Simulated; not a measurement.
## SnPt: elastic constants with PBEsol

SnPt:

```
CELL_PARAMETERS angstrom
4.10140 0.00000 0.00000
-2.05070 3.55192 0.00000
0.00000 0.00000 5.44050
ATOMIC_POSITIONS crystal
Pt 0.00000 0.00000 0.50000
Pt 0.00000 0.00000 0.00000
Sn 0.66667 0.33333 0.75000
Sn 0.33333 0.66667 0.25000
```

```yaml
Program: an electronic-structure code
Task: elastic constants
Functional: PBEsol
Potentials_or_basis: built-in PAW
Cutoff: "420 eV (not typed: the program's choice for these potentials)"
k_mesh: 6 × 6 × 4
Occupations: fermi-dirac, width 0.05 eV
Spin: no spin polarisation
Atoms_under_strain: clamped
```

The pressure is 1.6 GPa and the band gap on the k mesh is none (metal or under the smearing width). The voigt bulk modulus is 156 GPa.

Stress tensor (GPa, compression positive):
```
1.83 0.00 0.00
0.00 1.83 0.00
0.00 0.00 1.00
```

Levels at points of the mesh, in eV from the Fermi level:
```
             k point  band 28  band 29  band 30  band 31  band 32  band 33  band 34  band 35  band 36  band 37
  (0.00, 0.00, 0.00)    -3.25    -1.93    -1.93     1.26     1.81     1.81     3.81     4.85     5.37     5.37
 (0.00, 0.00, -0.50)    -3.39    -3.39    -3.39     1.05     1.05     4.14     4.14     4.14     4.14     6.27
 (0.00, -0.50, 0.00)    -2.35    -2.09    -2.00    -1.91    -1.82    -1.47     1.11     2.70     5.21     5.78
(0.00, -0.50, -0.50)    -3.01    -2.97    -2.97    -2.59    -2.59     1.69     1.69     3.50     3.50     5.75
```

Elastic tensor in Voigt notation (GPa, ions clamped, in the Cartesian axes of the cell as first typed):
```
235  97 106   0   0   0
 97 235 106   0   0   0
106 106 318   0   0   0
  0   0   0  51   0   0
  0   0   0   0  51   0
  0   0   0   0   0  69
```

It took 18 s on 2 threads of Arm Neoverse V2 (shared host), peak memory 0.45 GiB.

Caveat: elastic constants of metals need much finer meshes, so these are rough; the PAW data sets come from PBE, with cores solved anew for the run's functional, which leaves a small shift of forces and pressure. The run has no spin-orbit coupling, so splittings on Pt are missing.
